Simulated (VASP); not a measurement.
LiMnAs:

```
CELL_PARAMETERS angstrom
4.26300 0.00000 0.00000
0.00000 4.26300 0.00000
0.00000 0.00000 6.17900
ATOMIC_POSITIONS crystal
As 0.50000 0.00000 0.24200
As 0.00000 0.50000 0.75800
Mn 0.50000 0.50000 0.00000
Mn 0.00000 0.00000 0.00000
Li 0.50000 0.50000 0.50000
Li 0.00000 0.00000 0.50000
```

| Quantity | Value |
| --- | --- |
| Program | VASP 6.6.1 |
| Task | relaxation of cell and atoms |
| Functional | PBE |
| Potentials or basis | VASP PAW PBE potentials, release 64 (As, Mn_pv, Li_sv) |
| Cutoff | 600 eV |
| k mesh | 5 × 5 × 4 |
| Occupations | fermi-dirac, width 0.05 eV |
| Spin | collinear spin, antiferromagnetic start |
| Starting moments | [0.0, 0.0, 4.0, -4.0, 0.0, 0.0] μB |
| Hubbard terms | Mn d U = 8 eV |

At the start: pressure 6.1 GPa; volume 18.72 Å³/atom.

Q: How do energy, volume and symmetry change on relaxing?

A: Over 7 steps the energy falls by 43.1 meV/atom and the volume is 20.50 Å³/atom (+9.5 %); space group P4/nmm (No. 129, to 0.05 Å); moment 0.00 μB per cell.

Step by step:
| step | energy change (eV) | largest force (eV/Å) | pressure (GPa) | volume (Å³) |
| --- | --- | --- | --- | --- |
| 1 | 0.0000 | 1.0163 | 6.11 | 112.29 |
| 2 | -0.2531 | 0.0655 | -0.30 | 124.29 |
| 3 | -0.2532 | 0.0871 | -0.16 | 123.95 |
| 4 | -0.2561 | 0.0715 | -0.11 | 123.64 |
| 5 | -0.2586 | 0.0380 | 0.01 | 122.99 |
| 6 | -0.2588 | 0.0142 | -0.02 | 123.00 |
| 7 | -0.2588 | 0.0040 | -0.05 | 123.00 |

Final structure:
```yaml
crystal:
  lattice:
    - [4.43291, 0.00000, 0.00000]
    - [0.00000, 4.43291, 0.00000]
    - [0.00000, 0.00000, 6.25951]
  atoms:
    - { symbol: As, position: [0.50000, 0.00000, 0.25280] }
    - { symbol: As, position: [0.00000, 0.50000, 0.74720] }
    - { symbol: Mn, position: [0.50000, 0.50000, 0.00000] }
    - { symbol: Mn, position: [0.00000, 0.00000, 0.00000] }
    - { symbol: Li, position: [0.50000, 0.50000, 0.50000] }
    - { symbol: Li, position: [0.00000, 0.00000, 0.50000] }
```

Caveat: the cutoff is under 1.25 times the usual one of these potentials, so pressure, stress and relaxed cells hold a basis-set (Pulay) error; the U is typed as a test and isn't derived for this compound.

The PBE+U cell relaxation behind this (6 atoms in its input) took 8 min (wall time) on one MPI rank of Intel Xeon Platinum 8488C (Sapphire Rapids). Command: `mpirun -np 1 vasp_std > vasp.out`. The host was shared, so the time is rough.
